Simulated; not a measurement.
Si3N4 with Ti replacing Si: Gradients around a point defect

Defect: Ti replacing Si, neutral cell, 42 atoms; a supercell of Si3N4 (space group P6_3/m) built from a COD entry (perhaps calculated rather than measured), with the ions relaxed around the defect (PBE).

```cif
data_TiSi17N24
_symmetry_space_group_name_H-M 'Pm'
_symmetry_Int_Tables_number 6
_cell_length_a 7.6044
_cell_length_b 8.7189
_cell_length_c 7.6044
_cell_angle_alpha 90.000
_cell_angle_beta 120.000
_cell_angle_gamma 90.000
loop_
_atom_site_label
_atom_site_type_symbol
_atom_site_symmetry_multiplicity
_atom_site_Wyckoff_symbol
_atom_site_fract_x
_atom_site_fract_y
_atom_site_fract_z
Ti Ti 1 b 0.4090 0.5000 0.2459
Si2 Si 2 c 0.4048 0.1620 0.2314
Si4 Si 2 c 0.1717 0.3292 0.4101
Si5 Si 1 a 0.1706 0.0000 0.4052
Si7 Si 1 b 0.7765 0.5000 0.1713
Si8 Si 2 c 0.7646 0.1665 0.1716
Si10 Si 2 c 0.5929 0.3326 0.7647
Si11 Si 1 a 0.5927 0.0000 0.7656
Si13 Si 1 b 0.8326 0.5000 0.5968
Si14 Si 2 c 0.8253 0.1660 0.5923
Si16 Si 2 c 0.2325 0.3319 0.8265
Si17 Si 1 a 0.2319 0.0000 0.8245
N19 N 1 b 0.2960 0.5000 0.9625
N20 N 2 c 0.3016 0.1655 0.9700
N22 N 2 c 0.3272 0.3165 0.3089
N23 N 1 a 0.3240 0.0000 0.2967
N25 N 1 b 0.0384 0.5000 0.3257
N26 N 2 c 0.0243 0.1652 0.3335
N28 N 2 c 0.7036 0.3335 0.0273
N29 N 1 a 0.6983 0.0000 0.0275
N31 N 1 b 0.6633 0.5000 0.6891
N32 N 2 c 0.6698 0.1660 0.6984
N34 N 2 c 0.9712 0.3316 0.6732
N35 N 1 a 0.9698 0.0000 0.6701
N37 N 1 b 0.6886 0.5000 0.3382
N38 N 2 c 0.6645 0.1661 0.3316
N40 N 2 c 0.3339 0.3321 0.6686
N41 N 1 a 0.3324 0.0000 0.6649
```

One atom of each set is listed; the run and its k-mesh use a cell of 42 atoms with edges of 7.60, 7.60, 8.72 Å.

Level of theory: DFT, PBE, plane waves and PAW, scalar-relativistic, 420 eV cutoff, Γ-centred 3×3×2 k-points, Fermi–Dirac smearing 0.01 eV.

C_Q = eQV_zz/h, which is 24.18 MHz for Q = 1 b and V_zz = 10²¹ V/m²; η = (V_xx − V_yy)/V_zz.

Moments used: Q(47Ti) = 302.0 mb; Q(14N) = 20.44 mb. A dash for C_Q marks nuclei without such a moment.

The last gradient column comes from a run on the pure host: its own cell of 14 atoms at the same lattice, PBE, 4×4×10 k-points, ions relaxed with PBE. Small differences can come from the two k-meshes. Its pressure is 6 GPa.

Q: List the sites by distance from the defect with their parameters.

A: The run is not spin-polarised.

| site | atoms alike | distance (Å) | V_zz (10²¹ V/m²) | η | C_Q (MHz) | V_zz (η) in the pure host |
| --- | --- | --- | --- | --- | --- | --- |
| Ti | 1 | 0.00 | 3.65 | 0.75 | 26.6 | Si 0.97 (0.42) |
| N22 | 2 | 1.86 | 2.65 | 0.37 | 1.31 | -4.94 (0.07) |
| N37 | 1 | 1.88 | 2.78 | 0.62 | 1.38 | -4.89 (0.00) |
| N19 | 1 | 1.88 | 2.78 | 0.53 | 1.37 | -4.94 (0.07) |
| N31 | 1 | 2.93 | -4.37 | 0.06 | -2.16 | -4.94 (0.07) |
| Si2 | 2 | 2.95 | 1.14 | 0.77 | – | 0.97 (0.42) |
| Si13 | 1 | 2.98 | 1.60 | 0.11 | – | 0.97 (0.42) |
| Si4 | 2 | 3.05 | 0.97 | 0.63 | – | 0.97 (0.42) |
| Si7 | 1 | 3.12 | 0.88 | 0.90 | – | 0.97 (0.42) |
| Si16 | 2 | 3.14 | 1.42 | 0.14 | – | 0.97 (0.42) |
| N25 | 1 | 3.17 | -4.70 | 0.27 | -2.32 | -4.94 (0.07) |
| N38 | 2 | 3.38 | -4.62 | 0.09 | -2.28 | -4.89 (0.00) |
| Si11 | 1 | 5.57 | 0.98 | 0.39 | – | 0.97 (0.42) |
| N35 | 1 | 5.82 | -4.99 | 0.04 | -2.46 | -4.94 (0.07) |

The nearest sites are listed, then the nearest (where missing) and the farthest of each element: 14 of 28 sites, with |V_zz| up to 5.03 on the others.

Against the pure host, among the host's own atoms, the gradient tensor moves most on N22 at 1.86 Å, by 3.45 along its most changed direction (V_zz from -4.94 to 2.65, now along another axis); on N35, the farthest listed (5.82 Å), it moves by 0.14. On N22, N37 and N19 the largest value lies along another axis than in the host, so the two V_zz can't be compared directly.

The impurity has 4 N at 1.86–1.88 Å; also 1 N at 2.93 Å.

The defect repeats with the cell of 42 atoms, so it feels its images. Si11 and N35 lie about as near to a second image as to the first, so V_zz and η there (zeros too) aren't those beside a lone defect. The relaxation keeps the site symmetry m of the start, so the impurity can move only within its mirror plane; a start off the site could end lower. The cell keeps the host's lattice, and with the defect in it the PBE pressure is 9 GPa. Where η is near 1 the sign of V_zz means little.

The relaxation (6 steps) took 12 min of wall time (12 min of CPU time) and 1.1 GiB at its peak, on 1 thread of Arm Neoverse N1 (aarch64; 8 cores open to the job, memory cap 3.0 GiB, no GPU), a shared host with a load of 0.6 a core.
